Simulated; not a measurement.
## CSO: band structure with r2SCAN

The system is CSO.

```xyz
3
Lattice="3.2940 1.9018 2.0235 -3.2940 1.9018 2.0235 0.0000 -3.8036 2.0235" Properties=species:S:1:pos:R:3 pbc="T T T"
S     0.0000    0.0000    3.2842
O     0.0000    0.0000    6.0189
C     0.0000    0.0000    4.8425
```

The cell comes from a database or a generator and needn't be the stable form of this composition.

```json
{"Program": "unnamed code", "Task": "band structure", "Functional": "r2SCAN", "Potentials or basis": "all-electron LAPW, scalar-relativistic", "Cutoff": "787 eV (chosen from the basis error)", "Basis error allowed": "0.002 eV/atom", "k mesh": "7 × 7 × 7", "Occupations": "fermi-dirac, width 0.05 eV", "Spin": "no spin polarisation"}
```

```yaml
Pressure: -1.8 GPa
Largest_force: 1.622 eV/Å
Band_gap_on_the_k_mesh: 5.37 eV, indirect (least direct gap 5.50 eV)
Band_gap_along_the_path: 5.47 eV, indirect (least direct gap 5.50 eV)
```

Forces in eV/Å, atoms in the order of the input:
```
S    0.000  0.000  0.155
O    0.000  0.000 -1.622
C    0.000  0.000  1.467
```

Stress tensor (GPa, compression positive):
```
-0.29  0.00  0.00
 0.00 -0.29  0.00
 0.00  0.00 -4.83
```

Levels at the corners of the path, in eV from the valence-band top:
| point | band 10 | band 11 | band 12 | band 13 | band 14 | band 15 | band 16 | band 17 | band 18 |
| --- | --- | --- | --- | --- | --- | --- | --- | --- | --- |
| Γ | -4.13 | -4.12 | -4.12 | -0.02 | -0.02 | 5.51 | 5.51 | 6.37 | 9.25 |
| P | -4.46 | -4.46 | -4.41 | -0.29 | -0.29 | 6.10 | 6.10 | 8.01 | 10.45 |
| Z | -4.58 | -4.45 | -4.45 | -0.37 | -0.37 | 6.28 | 6.28 | 8.25 | 10.37 |
| Q | -4.45 | -4.45 | -4.22 | -0.11 | -0.11 | 5.81 | 5.81 | 7.74 | 10.56 |
| Γ | -4.13 | -4.12 | -4.12 | -0.02 | -0.02 | 5.51 | 5.51 | 6.37 | 9.25 |
| F | -4.60 | -4.27 | -4.15 | -0.06 | -0.03 | 5.53 | 5.88 | 7.76 | 9.58 |
| P1 | -4.46 | -4.46 | -4.41 | -0.29 | -0.29 | 6.10 | 6.10 | 8.01 | 10.45 |
| Q1 | -4.45 | -4.45 | -4.22 | -0.11 | -0.11 | 5.81 | 5.81 | 7.74 | 10.56 |

It took 2 min on 2 threads of AMD EPYC 7R43 64-Core Processor (Zen 3), on a shared host, peak memory 1.9 GiB.

Caveat: forces of over 1 eV/Å show positions far from the minimum, so gaps and moduli don't describe the material at rest. r2SCAN opens gaps a little over a GGA but as a rule still falls short of measured ones.
